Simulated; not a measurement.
Nb2SnC, 8 atoms in the cell. The structure is hexagonal, space group P6_3/mmc (No. 194). The conventional cell has a = 3.283 Å, b = 3.283 Å, c = 13.769 Å, α = 90.00°, β = 90.00°, γ = 120.00°. Sn (site symmetry -6m2) has 6 Nb at 2.98 Å and 6 Sn at 3.28 Å as nearest neighbours. Around Nb (site symmetry 3m) lie 3 C at 2.22 Å. Around C (site symmetry -3m) lie 6 Nb at 2.22 Å. The cell comes from a database or a generator and needn't be the stable form of this composition.

```yaml
Program: an electronic-structure code
Task: band structure
Functional: LDA
Potentials_or_basis: built-in PAW
Cutoff: "420 eV (not typed: the program's choice for these potentials)"
k_mesh: 9 × 9 × 2
Occupations: fermi-dirac, width 0.05 eV
Spin: no spin polarisation
Path: "[[\"G\", \"M\", \"K\", \"G\", \"A\", \"L\", \"H\", \"A\"], [\"L\", \"M\"], [\"K\", \"H\"]]"
Points_for_each_segment_of_the_path: 10
```

Potentials or basis: built-in PAW.

Launch:

```bash
$ dft run input.yaml --threads 4 --pin off --max-ram 11264MiB --backend cpu --events-out ev --progress --plain --runs-dir out
```

Hardware: 4 threads of Intel(R) Xeon(R) Processor @ 2.50GHz (Skylake/Cascade Lake) (shared host).

Estimate the wall time of this run.

Wall time 23 s on 4 threads of Intel(R) Xeon(R) Processor @ 2.50GHz (Skylake/Cascade Lake), on a shared host, peak memory 0.72 GiB. Counts: scf iterations 7, plane waves 2567, k points 24, bands 64.
